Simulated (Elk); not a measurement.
In$_{2}$Au, DFT, LDA (von Barth-Hedin), all-electron APW+lo, Dirac cores, scalar-relativistic bands (Elk 11.2.3 with local patches), run on 1 thread of Intel(R) Xeon(R) 6975P-C (Granite Rapids) on a shared host.

The geometry is COD entry 9009001, unchecked; take it as a test cell. The listed cell was then made from it by scaling, straining or moving an atom.

Command: `OMP_NUM_THREADS=1 elk`

```
tasks
  0
  110
  115
  10

xctype
  5

rgkmax
  9

gmaxvr
  18

lmaxapw
  10

lmaxo
  8

lmaxi
  2

nrmtscf
  1.5

nempty
  12

epspot
  1e-07

epsengy
  0.0001

maxscl
  60

swidth
  0.008

stype
  3

lradstp
  4

mixtype
  1

hmaxvr
  6

tforce
  .false.

sppath
  './'

avec
  0.00000000000 6.06046918760 6.06046918760
  6.06046918760 0.00000000000 6.06046918760
  6.06046918760 6.06046918760 0.00000000000

atoms
  2
  'In.in'
  2
  0.250000000000 0.250000000000 0.250000000000   0.000 0.000 0.000
  0.750000000000 0.750000000000 0.750000000000   0.000 0.000 0.000
  'Au.in'
  1
  0.000000000000 0.000000000000 0.000000000000   0.000 0.000 0.000

ngridk
  9 9 9

wplot
  120 100 1
  -0.55 0.3
```

Muffin-tin radii: Au 2.03, In 1.89 bohr.

How large is the problem that the program sets up?

35 irreducible k-points, a basis of 821 functions at the first k-point.

Estimate the wall time and the peak memory.

3.1 min of wall time for 27 SCF iterations, with a peak of 0.25 GiB. Times on shared machines scatter by tens of per cent.
